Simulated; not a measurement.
## Al$_{2}$O$_{3}$: moving O off its site

Al$_{2}$O$_{3}$, P-3m1, a = 2.996 Å, c = 7.449 Å. This isn't the usual stable structure of the compound. The program: PBE+D3(BJ), PAW, 420 eV, Γ-centred 12×12×4 mesh on 5 atoms, Gaussian smearing 0.05 eV; no spin polarisation.

```xyz
5
Lattice="2.9963 0.0000 0.0000 -1.4982 2.5949 0.0000 0.0000 0.0000 7.4489" Properties=species:S:1:pos:R:3 pbc="T T T"
Al    0.0000    0.0000    2.0507
Al    0.0000    0.0000    5.3983
O     0.0000    1.7299    1.4551
O     1.4982    0.8650    5.9939
O     0.0000    0.0000    3.7245
```

Atom 5 (O) moves by x along the unit vector (0.000, 0.000, 1.000), with its periodic images; all else is held. y is the free energy of the cell over the start, F the force along the path summed over the moved atoms. Symmetry makes y even in x.

```
  x (Å) y (meV) F (eV/Å)
-0.2000        ?         ?
-0.0667    135.3      4.09
 0.0000      0.0      0.00
 0.0333     33.5     -2.02
 0.1000    307.4     -6.27
 0.1333    554.5     -8.61
 0.1667    884.3    -11.19
```

Question: Fit y = c2 x² + c4 x⁴ to the energies of the other rows, give the force constant, and predict energy and force of the missing row.

Answer: Least squares on the rows shown. y = 30127 x² + 60969 x⁴. The force constant is 2 c2 = 60.3 eV/Å² (for all images moving together, not for a lone atom). The force −dy/dx at the missing row is 14.00 eV/Å (computed 14.06). At x = -0.2000 the fit asked for gives 1302.6 meV. The run gave 1303.7 meV, so the fit is 1.1 meV too low, a small miss on the scale of the series.

Cost: 7 runs of about 0.81 core-minutes in all, on Arm Neoverse V2 (shared hosts).